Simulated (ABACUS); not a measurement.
Crystal: YRh.

```
Rh Y
1.0
     3.40700    0.00000    0.00000
     0.00000    3.40700    0.00000
     0.00000    0.00000    3.40700
Rh Y
1 1
Direct
  0.00000 0.00000 0.00000
  0.50000 0.50000 0.50000
```

```yaml
Program: ABACUS 3.10.1
Task: single point
Functional: PBE
Potentials_or_basis: PseudoDojo NC SR 0.4.1 PBE standard
Cutoff: 1211 eV
Density_cutoff: 4844 eV
Basis: plane waves
k_mesh: 8 × 8 × 8
Occupations: fermi-dirac, width 0.05 eV
Spin: no spin polarisation
```

On this cell: pressure 2.9 GPa; largest force zero by symmetry; band gap on the k mesh none (metal or under the smearing width).

The same run follows on a disturbed copy (atoms moved at random, drawn with an rms of 0.05 Å):

```
Rh Y
1.0
     3.40700    0.00000    0.00000
     0.00000    3.40700    0.00000
     0.00000    0.00000    3.40700
Rh Y
1 1
Cartesian
  -0.0132 -0.0447 0.0253
  1.6806 1.6786 1.6771
```

Task: What changes?

Result: The energy (extrapolated to zero smearing) moves by +3.0 meV/atom; pressure 3.0 GPa; largest force 0.212 eV/Å; band gap on the k mesh none (metal or under the smearing width).

Forces in eV/Å, atoms in the order of the input:
```
Rh  -0.037  0.075 -0.195
Y    0.037 -0.075  0.195
```

Stress tensor (GPa, compression positive):
```
 3.05 -0.01  0.02
-0.01  3.04 -0.03
 0.02 -0.03  2.93
```

Of two timed runs behind this (PBE single point; inputs of 2 atoms), the shorter took 11 s of wall time and the longer 50 s, on 4 MPI ranks of Intel Xeon Platinum 8488C (Sapphire Rapids). Launch command: `OMP_NUM_THREADS=1 mpirun -np 4 abacus > log`. The hosts were shared, so the times are rough.
